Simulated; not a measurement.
# SbAs (R3m): equation of state

Aim: energy against volume of SbAs in PBE, for its equilibrium volume and stiffness.

Program: an electronic-structure code. These are calculated values, not measurements. Logs are shortened: lines on timing, memory, paths and dates and some standing lists are left out, and cuts for length are marked.

## 1. Starting point

It takes space group R3m (No. 160, trigonal). Conventional cell: a = 4.065 Å, b = 4.065 Å, c = 11.150 Å, α = 90.00°, β = 90.00°, γ = 120.00°. Sb (site symmetry 3m) is surrounded by 3 As at 2.73 Å. Around As (site symmetry 3m) lie 3 Sb at 2.73 Å.

The cell is a database's computed one.

## 2. Single point, PBE, 25.00 Å³/atom (volume scaled by 0.94)

The input, input.yaml:

```yaml
crystal:
  lattice:
    - [1.9912185168, 1.1496305467, 3.640724148]
    - [-1.9912185168, 1.1496305467, 3.640724148]
    - [0.0, -2.2992610934, 3.640724148]
  atoms:
    - { symbol: Sb, position: [0.77090159, 0.77090159, 0.77090159] }
    - { symbol: As, position: [0.22910041, 0.22910041, 0.22910041] }
hamiltonian:
  xc: pbe
  pseudopotentials: { kind: paw }
kpoints:
  mp_grid: { grid: [8, 8, 8] }
scf:
  occupations: { method: fermi_dirac, width: 0.05 }
output:
  forces: true
  stress: true
  eigenvalues: true
  write_density: true
  write_potential: true
  elf: true
  volumetric_format: npy
```

Potentials or basis: built-in PAW.

Started as:

```console
> dft run input.yaml --threads 2 --pin off --max-ram 5120MiB --backend cpu --events-out ev --progress --plain --runs-dir out
```

Log:

```text
Warning: RAYON_NUM_THREADS=2 ignored (pool sized by the plan → 2); use --threads N
Engine: dft, aarch64-unknown-linux-gnu
Pseudopotentials: kind: paw
Pseudopotential: Sb, paw, valence charge 15, recommended cutoff 420 eV (normal), Sb.paw
Pseudopotential: As, paw, valence charge 15, recommended cutoff 420 eV (normal), As.paw
Functional definition: PBE
  parameter kappa = 0.804
  parameter beta = 0.06672455060314922
  exchange = pbe_x(kappa = kappa, mu = beta*pi^2/3)
  correlation = pbe_c(beta = beta)
Crystal: 2 atoms, lattice volume = 50.005 Å³
Basis set: ecut = 420 eV, 991 PW (Γ), exchange–correlation on 60×60×60 points (8 copies of the dense FFT grid, shifted against one another)
Bands: 19, of which v1, the nominal top of the filled ones, is band 15 counted from 1 (14 counted from 0)
Symmetry: 6 space group operations
Space group: R3m (ITA 160), of the structure as read, at distance tolerance 3.7e-5 Å
k-points: 65 of 512 (time reversal used)
Non-local potential: Sb, projectors of the file, l = 0: 2, l = 1: 2, l = 2: 2, l = 3: 2
Non-local potential: As, projectors of the file, l = 0: 2, l = 1: 2, l = 2: 3, l = 3: 1
PAW form: soft (Blöchl's): semilocal exchange-correlation on the pseudo side does not see the compensation charge
PAW one-centre angular grid: Sb, 590 points (default); XC on 64 Gauss nodes
PAW one-centre angular grid: As, 590 points (default); XC on 64 Gauss nodes
Initial density: superposition of atomic densities (neutral atoms: chi_scale 0, normalization atom), corrected by the library's trained network
Initial wavefunctions: pseudopotential atomic-orbital guess
Functional: x = pbe(κ = 0.804, μ = 0.2195149727645171), c = pbe(β = 0.06672455060314922)
SCF iter   1: F=—  HF=-11340.586520 eV  |F-HF|=—  |Δ(HF+E_count)|=         —  Δρ=2.12e-3  dr2=3.17e-3  ethr=1.77e-3  ⟨swp⟩=6.0  Hψ=6222  notcnv=0
preconditioner: auto → none  [insulator: Δε(μ)=0.144 eV  Ē_g=9.566 eV  σ=0.050 eV  W_gap=0.59  n_scr=14 (ndim 8)  ℏωp=16.6 eV  f_vac=0.004  D(μ)=0.29/eV (n_scr^D=0)  ε∞_Penn≈4.0]
SCF iter   2: F=—  HF=-11340.585298 eV  |F-HF|=—  |Δ(HF+E_count)|=   1.22e-3  Δρ=9.55e-4  dr2=4.99e-4  ethr=1.06e-5  ⟨swp⟩=2.1  Hψ=2490  notcnv=0
SCF iter   3: F=—  HF=-11340.585291 eV  |F-HF|=—  |Δ(HF+E_count)|=   6.57e-6  Δρ=3.92e-4  dr2=9.62e-5  ethr=1.66e-6  ⟨swp⟩=2.5  Hψ=1894  notcnv=0
SCF iter   4: F=—  HF=-11340.585301 eV  |F-HF|=—  |Δ(HF+E_count)|=   9.57e-6  Δρ=8.22e-5  dr2=2.77e-6  ethr=3.21e-7  ⟨swp⟩=2.0  Hψ=1467  notcnv=0
SCF iter   5: F=—  HF=-11340.585301 eV  |F-HF|=—  |Δ(HF+E_count)|=   4.50e-7  Δρ=2.55e-5  dr2=1.92e-7  ethr=9.23e-9  ⟨swp⟩=2.0  Hψ=1889  notcnv=0
SCF iter   6: F=-11340.585302 eV  HF=-11340.585302 eV  |F-HF|=2.23e-8  |Δ(HF+E_count)|=   2.37e-7  Δρ=7.26e-6  dr2=1.27e-8  ethr=3.33e-10  ⟨swp⟩=9.5  Hψ=8993  notcnv=0
SCF 1 converged in 6 iterations: F = -11340.585302 eV  dr2 = 1.27e-8
SCF converged after 6 iterations
Free energy (F): -11340.585302 eV
Harris-Foulkes:  -11340.585302 eV  (|F-HF|=2.23e-8)
Internal energy: -11340.582814 eV  (E = F + TS)
E sigma→0 (E₀):  -11340.584058 eV
Entropy (-TS):   -0.002488 eV (-1.244 meV/atom)
Fermi energy:    11.068169 eV
--- Per-component energies (eV) ---
  E_band       = -389.173872
  E_kinetic    = 310.913623
  E_local      = -3253.116624  (includes V_loc(G=0)·N_el)
  E_nonlocal   = -308.488068
  E_hartree    = 1649.550379
  E_xc         = -218.429287
  E_vxc        = -176.463401  (∫ρ·V_xc dr)
  E_paw        = -6409.806301  (= ΣΔE_a)
  E_vpaw       = -261.118786  (= ΣTr[D̂ρ^β])
  E_aug_tail   = 0.000007  (compensation charges beyond the density's cutoff)
  E_ewald      = -3111.206543
  E_smearing   = -0.002488  (= −TS)
  E_closure    = 0.000000  (closes the sum)
  Σ components = -11340.585302   (vs F -11340.585302, Δ=0.00e0)
--- Forces (eV/Å), atoms counted from 1 ---
  atom   1  Sb    -0.00000000    -0.00000000    -0.57376555
  atom   2  As     0.00000000     0.00000000     0.57378351
  max |Σ_I F_I| component: 1.80e-5 eV/Å
--- Stress (GPa, compression-positive) ---
        6.213327      -0.000000       0.000000
        0.000000       6.213327       0.000000
        0.000000      -0.000000       4.387223
  P = ⅓ Tr σ = 5.6046 GPa (56.046 kbar)
--- Band table (eV; the first three rows and the last of 65) ---
  k-point 0: bands = ["-25.1531", "-25.1531", "-25.1386", "-25.1386", "-25.1314", "-18.6187", "-18.6187", "-18.5828", "-18.5828", "-18.5749", "-3.2179", "5.6515", "8.4413", "8.9496", "8.9496", "12.7929", "13.8544", "13.8544", "16.9544"]
  k-point 1: bands = ["-25.1530", "-25.1529", "-25.1386", "-25.1386", "-25.1312", "-18.6192", "-18.6171", "-18.5835", "-18.5833", "-18.5737", "-3.0261", "4.9266", "8.4841", "8.8465", "9.0633", "12.9099", "13.4240", "13.5649", "16.0806"]
  k-point 2: bands = ["-25.1528", "-25.1523", "-25.1385", "-25.1385", "-25.1309", "-18.6205", "-18.6132", "-18.5850", "-18.5844", "-18.5709", "-2.4617", "3.3870", "8.3627", "8.6333", "9.5296", "12.1968", "12.6318", "12.8337", "16.3297"]
  k-point 64: bands = ["-25.1529", "-25.1529", "-25.1380", "-25.1380", "-25.1310", "-18.6205", "-18.6205", "-18.5805", "-18.5805", "-18.5728", "-1.8942", "1.4169", "9.2835", "9.2835", "10.3898", "11.5412", "11.5412", "12.5942", "18.1841"]
```

Run time: 4.1 s. Hardware: 2 threads of Arm Neoverse V1, shared host; peak memory 0.38 GiB.

Results:

```yaml
Free_energy: -11340.5853 eV
Pressure: 5.6 GPa
Largest_force: 0.574 eV/Å
Band_gap_on_the_k_mesh: none (metal or under the smearing width)
```

## 3. Single point, PBE, 25.53 Å³/atom (volume scaled by 0.96)

The input, input.yaml:

```yaml
crystal:
  lattice:
    - [2.0052416444, 1.1577268032, 3.6663638952]
    - [-2.0052416444, 1.1577268032, 3.6663638952]
    - [0.0, -2.3154536064, 3.6663638952]
  atoms:
    - { symbol: Sb, position: [0.77090159, 0.77090159, 0.77090159] }
    - { symbol: As, position: [0.22910041, 0.22910041, 0.22910041] }
hamiltonian:
  xc: pbe
  pseudopotentials: { kind: paw }
kpoints:
  mp_grid: { grid: [8, 8, 8] }
scf:
  occupations: { method: fermi_dirac, width: 0.05 }
output:
  forces: true
  stress: true
  eigenvalues: true
```

Potentials or basis: built-in PAW.

Started as:

```console
> dft run input.yaml --threads 2 --pin off --max-ram 5120MiB --backend cpu --events-out ev --progress --plain --runs-dir out
```

It took 3.1 s on 2 threads of Arm Neoverse V1, shared host; peak memory 0.38 GiB.

Results (log left out):

- Free energy: -11340.6170 eV
- Pressure: 4.0 GPa
- Largest force: 0.425 eV/Å
- Band gap on the k mesh: none (metal or under the smearing width)

## 4. Single point, PBE, 26.07 Å³/atom (volume scaled by 0.98)

Changes to input.yaml since step 3:

```diff
@@ -2,5 +2,5 @@
   lattice:
-    - [2.0052416444, 1.1577268032, 3.6663638952]
-    - [-2.0052416444, 1.1577268032, 3.6663638952]
-    - [0.0, -2.3154536064, 3.6663638952]
+    - [2.0190713342, 1.1657113783, 3.6916499625]
+    - [-2.0190713342, 1.1657113783, 3.6916499625]
+    - [0.0, -2.3314227566, 3.6916499625]
   atoms:
@@ -19 +19,5 @@
   eigenvalues: true
+  write_density: true
+  write_potential: true
+  elf: true
+  volumetric_format: npy
```

Started as:

```console
> dft run input.yaml --threads 2 --pin off --max-ram 5120MiB --backend cpu --events-out ev --progress --plain --runs-dir out
```

Run time: 4.8 s. Hardware: 2 threads of Arm Neoverse V1, shared host; peak memory 0.38 GiB.

Results (log left out):

```
Free energy            : -11340.6383 eV
Pressure               : 2.5 GPa
Largest force          : 0.288 eV/Å
Band gap on the k mesh : none (metal or under the smearing width)
```

## 5. Single point, PBE, 26.60 Å³/atom

The input, input.yaml:

```yaml
crystal:
  lattice:
    - [2.0327141219, 1.1735880455, 3.7165943]
    - [-2.0327141219, 1.1735880455, 3.7165943]
    - [0.0, -2.3471760909, 3.7165943]
  atoms:
    - { symbol: Sb, position: [0.77090159, 0.77090159, 0.77090159] }
    - { symbol: As, position: [0.22910041, 0.22910041, 0.22910041] }
hamiltonian:
  xc: pbe
  pseudopotentials: { kind: paw }
kpoints:
  mp_grid: { grid: [8, 8, 8] }
scf:
  occupations: { method: fermi_dirac, width: 0.05 }
output:
  forces: true
  stress: true
  eigenvalues: true
```

Potentials or basis: built-in PAW.

Started as:

```console
> dft run input.yaml --threads 2 --pin off --max-ram 5120MiB --backend cpu --events-out ev --progress --plain --runs-dir out
```

Log:

```text
Warning: RAYON_NUM_THREADS=2 ignored (pool sized by the plan → 2); use --threads N
[... 9 set-up lines as earlier in the session ...]
Crystal: 2 atoms, lattice volume = 53.197 Å³
Basis set: ecut = 420 eV, 1027 PW (Γ), exchange–correlation on 60×60×60 points (8 copies of the dense FFT grid, shifted against one another)
Bands: 19, of which v1, the nominal top of the filled ones, is band 15 counted from 1 (14 counted from 0)
[... 1 set-up line as earlier in the session ...]
Space group: R3m (ITA 160), of the structure as read, at distance tolerance 3.8e-5 Å
k-points: 65 of 512 (time reversal used)
[... 8 set-up lines as earlier in the session ...]
SCF iter   1: F=—  HF=-11340.651499 eV  |F-HF|=—  |Δ(HF+E_count)|=         —  Δρ=1.97e-3  dr2=3.03e-3  ethr=1.77e-3  ⟨swp⟩=6.0  Hψ=6227  notcnv=0
preconditioner: auto → Kerker (q_TF=auto, 2.480 Å⁻¹)  [metal: Δε(μ)=0.126 eV  Ē_g=9.238 eV  σ=0.050 eV  W_gap=0.44  n_scr=14 (ndim 8)  ℏωp=16.1 eV  f_vac=0.006  D(μ)=0.20/eV (n_scr^D=0)]
SCF iter   2: F=—  HF=-11340.650174 eV  |F-HF|=—  |Δ(HF+E_count)|=   1.32e-3  Δρ=9.91e-4  dr2=6.72e-4  ethr=1.01e-5  ⟨swp⟩=2.8  Hψ=2712  notcnv=0
SCF iter   3: F=—  HF=-11340.650199 eV  |F-HF|=—  |Δ(HF+E_count)|=   2.51e-5  Δρ=2.71e-4  dr2=4.41e-5  ethr=2.24e-6  ⟨swp⟩=3.0  Hψ=2215  notcnv=0
SCF iter   4: F=—  HF=-11340.650193 eV  |F-HF|=—  |Δ(HF+E_count)|=   6.57e-6  Δρ=1.28e-4  dr2=1.16e-5  ethr=1.47e-7  ⟨swp⟩=2.0  Hψ=2211  notcnv=0
SCF iter   5: F=—  HF=-11340.650194 eV  |F-HF|=—  |Δ(HF+E_count)|=   1.52e-6  Δρ=5.35e-5  dr2=2.94e-6  ethr=3.87e-8  ⟨swp⟩=3.0  Hψ=2216  notcnv=0
SCF iter   6: F=—  HF=-11340.650195 eV  |F-HF|=—  |Δ(HF+E_count)|=   3.87e-7  Δρ=2.09e-5  dr2=3.94e-7  ethr=9.79e-9  ⟨swp⟩=2.1  Hψ=1648  notcnv=0
SCF iter   7: F=-11340.650195 eV  HF=-11340.650195 eV  |F-HF|=2.75e-9  |Δ(HF+E_count)|=   1.06e-7  Δρ=6.42e-6  dr2=3.37e-8  ethr=3.33e-10  ⟨swp⟩=6.0  Hψ=5778  notcnv=0
SCF 1 converged in 7 iterations: F = -11340.650195 eV  dr2 = 3.37e-8
SCF converged after 7 iterations
Free energy (F): -11340.650195 eV
Harris-Foulkes:  -11340.650195 eV  (|F-HF|=2.75e-9)
Internal energy: -11340.648550 eV  (E = F + TS)
E sigma→0 (E₀):  -11340.649372 eV
Entropy (-TS):   -0.001645 eV (-0.823 meV/atom)
Fermi energy:    10.017600 eV
--- Per-component energies (eV) ---
  E_band       = -414.569433
  E_kinetic    = 308.954543
  E_local      = -3353.286721  (includes V_loc(G=0)·N_el)
  E_nonlocal   = -308.837119
  E_hartree    = 1687.288821
  E_xc         = -217.510978
  E_vxc        = -175.213120  (∫ρ·V_xc dr)
  E_paw        = -6409.562391  (= ΣΔE_a)
  E_vpaw       = -260.764579  (= ΣTr[D̂ρ^β])
  E_aug_tail   = 0.000007  (compensation charges beyond the density's cutoff)
  E_ewald      = -3047.694711
  E_smearing   = -0.001645  (= −TS)
  E_closure    = 0.000000  (closes the sum)
  Σ components = -11340.650195   (vs F -11340.650195, Δ=0.00e0)
--- Forces (eV/Å), atoms counted from 1 ---
  atom   1  Sb    -0.00000000    -0.00000000    -0.16198944
  atom   2  As     0.00000000     0.00000000     0.16197309
  max |Σ_I F_I| component: 1.63e-5 eV/Å
--- Stress (GPa, compression-positive) ---
        1.367556      -0.000000       0.000000
       -0.000000       1.367556      -0.000000
        0.000000      -0.000000       0.683075
  P = ⅓ Tr σ = 1.1394 GPa (11.394 kbar)
--- Band table (eV; the first three rows and the last of 65) ---
  k-point 0: bands = ["-26.0404", "-26.0404", "-26.0268", "-26.0268", "-26.0202", "-19.5144", "-19.5144", "-19.4823", "-19.4823", "-19.4750", "-3.6772", "4.3791", "7.6564", "8.0994", "8.0994", "11.7925", "12.7578", "12.7578", "16.0032"]
  k-point 1: bands = ["-26.0403", "-26.0402", "-26.0268", "-26.0268", "-26.0201", "-19.5147", "-19.5131", "-19.4829", "-19.4827", "-19.4742", "-3.4981", "3.7815", "7.6940", "8.0061", "8.1583", "11.8661", "12.3327", "12.4872", "15.1915"]
  k-point 2: bands = ["-26.0402", "-26.0397", "-26.0267", "-26.0267", "-26.0198", "-19.5155", "-19.5101", "-19.4841", "-19.4836", "-19.4720", "-2.9723", "2.4397", "7.5676", "7.8118", "8.5666", "11.1426", "11.6277", "11.8214", "15.3929"]
  k-point 64: bands = ["-26.0402", "-26.0402", "-26.0264", "-26.0264", "-26.0199", "-19.5156", "-19.5156", "-19.4807", "-19.4807", "-19.4734", "-2.4661", "0.7280", "8.4229", "8.4229", "9.3076", "10.6053", "10.6053", "11.4124", "17.1172"]
```

Wall time 3.5 s (2 threads of Arm Neoverse V1, shared host); peak memory 0.38 GiB.

Results:

```yaml
Free_energy: -11340.6502 eV
Pressure: 1.1 GPa
Largest_force: 0.162 eV/Å
Band_gap_on_the_k_mesh: none (metal or under the smearing width)
```

## 6. Single point, PBE, 27.13 Å³/atom (volume scaled by 1.02)

Changes to input.yaml since step 5:

```diff
@@ -2,5 +2,5 @@
   lattice:
-    - [2.0327141219, 1.1735880455, 3.7165943]
-    - [-2.0327141219, 1.1735880455, 3.7165943]
-    - [0.0, -2.3471760909, 3.7165943]
+    - [2.0461761971, 1.1813603783, 3.7412082246]
+    - [-2.0461761971, 1.1813603783, 3.7412082246]
+    - [0.0, -2.3627207564, 3.7412082246]
   atoms:
```

Potentials or basis: built-in PAW.

Started as:

```console
> dft run input.yaml --threads 2 --pin off --max-ram 5120MiB --backend cpu --events-out ev --progress --plain --runs-dir out
```

Run time: 3.6 s. Hardware: 2 threads of Arm Neoverse V1, shared host; peak memory 0.38 GiB.

It converged, with:

```
Free energy            : -11340.6537 eV
Pressure               : -0.1 GPa
Largest force          : 0.045 eV/Å
Band gap on the k mesh : none (metal or under the smearing width)
```

## 7. Single point, PBE, 27.66 Å³/atom (volume scaled by 1.04)

Changes to input.yaml since step 6:

```diff
@@ -2,5 +2,5 @@
   lattice:
-    - [2.0461761971, 1.1813603783, 3.7412082246]
-    - [-2.0461761971, 1.1813603783, 3.7412082246]
-    - [0.0, -2.3627207564, 3.7412082246]
+    - [2.0594634279, 1.1890317645, 3.7655024652]
+    - [-2.0594634279, 1.1890317645, 3.7655024652]
+    - [0.0, -2.3780635289, 3.7655024652]
   atoms:
@@ -19 +19,5 @@
   eigenvalues: true
+  write_density: true
+  write_potential: true
+  elf: true
+  volumetric_format: npy
```

Started as:

```console
> dft run input.yaml --threads 2 --pin off --max-ram 5120MiB --backend cpu --events-out ev --progress --plain --runs-dir out
```

It took 4.7 s on 2 threads of Arm Neoverse V1, shared host; peak memory 0.39 GiB.

It converged, with:

| Item | Value |
| --- | --- |
| Free energy | -11340.6496 eV |
| Pressure | -1.2 GPa |
| Largest force | 0.064 eV/Å |
| Band gap on the k mesh | none (metal or under the smearing width) |

## 8. Single point, PBE, 28.19 Å³/atom (volume scaled by 1.06)

The input, input.yaml:

```yaml
crystal:
  lattice:
    - [2.072581383, 1.1966054194, 3.789487204]
    - [-2.072581383, 1.1966054194, 3.789487204]
    - [0.0, -2.3932108388, 3.789487204]
  atoms:
    - { symbol: Sb, position: [0.77090159, 0.77090159, 0.77090159] }
    - { symbol: As, position: [0.22910041, 0.22910041, 0.22910041] }
hamiltonian:
  xc: pbe
  pseudopotentials: { kind: paw }
kpoints:
  mp_grid: { grid: [8, 8, 8] }
scf:
  occupations: { method: fermi_dirac, width: 0.05 }
output:
  forces: true
  stress: true
  eigenvalues: true
```

Started as:

```console
> dft run input.yaml --threads 2 --pin off --max-ram 5120MiB --backend cpu --events-out ev --progress --plain --runs-dir out
```

Wall time 3.4 s (2 threads of Arm Neoverse V1, shared host); peak memory 0.38 GiB.

It converged, with:

```yaml
Free_energy: -11340.6386 eV
Pressure: -2.1 GPa
Largest_force: 0.166 eV/Å
Band_gap_on_the_k_mesh: none (metal or under the smearing width)
```

## 9. Equation of state, PBE

Potentials or basis: built-in PAW.

No new run: the results of the series are fitted here.

What came out:

```yaml
Equilibrium_volume: 27.10 Å³/atom
Bulk_modulus_at_fixed_shape_and_positions: 59 GPa
Pressure_derivative_of_the_bulk_modulus: 4.3
```

Energy against volume, from the lowest point:
```
volume (Å³/atom)  energy (meV/atom)
          25.003              34.19
          25.535              18.36
          26.067               7.71
          26.599               1.75
          27.131               0.00
          27.663               2.06
          28.194               7.54
```

Caveat: the cell was scaled at fixed shape and fractional positions, which overstates the stiffness of a crystal with free parameters, most of all of layers and chains.
